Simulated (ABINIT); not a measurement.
The system is MgTl.

```
Tl Mg
1.0
     3.62800    0.00000    0.00000
     0.00000    3.62800    0.00000
     0.00000    0.00000    3.62800
Tl Mg
1 1
Direct
  0.50000 0.50000 0.50000
  0.00000 0.00000 0.00000
```

```yaml
Program: ABINIT 10.8.3 (patched build)
Task: relaxation of cell and atoms
Functional: LDA
Potentials_or_basis: PseudoDojo NC SR LDA v0.4.1 standard
Cutoff: 1143 eV
k_mesh: 5 × 5 × 5
Occupations: fermi-dirac, width 0.05 eV
Spin: no spin polarisation
```

At the start: pressure -1.8 GPa; volume 23.88 Å³/atom.

How do energy, volume and symmetry change on relaxing?

Over 5 steps the energy falls by 6.2 meV/atom and the volume is 22.85 Å³/atom (-4.3 %); space group Pm-3m (No. 221, to 0.05 Å).

Step by step:
| step | energy change (eV) | largest force (eV/Å) | pressure (GPa) | volume (Å³) |
| --- | --- | --- | --- | --- |
| 1 | 0.0000 | 0.0000 | -1.84 | 47.75 |
| 2 | -0.0029 | 0.0000 | -1.62 | 47.49 |
| 3 | -0.0123 | 0.0000 | 0.11 | 45.59 |
| 4 | -0.0123 | 0.0000 | -0.01 | 45.70 |
| 5 | -0.0123 | 0.0000 | 0.00 | 45.70 |

Final structure:
```xyz
2
Lattice="3.5752 0.0000 0.0000 0.0000 3.5752 0.0000 0.0000 0.0000 3.5752" Properties=species:S:1:pos:R:3 pbc="T T T"
Tl    1.7876    1.7876    1.7876
Mg    0.0000    0.0000    0.0000
```

A run of the LDA cell relaxation behind this (2 atoms in its input) took 78 s (wall time) on one thread of Arm Neoverse V2. Launch command: `abinit run.abi > log 2>&1`. The host was shared, so the time is rough.
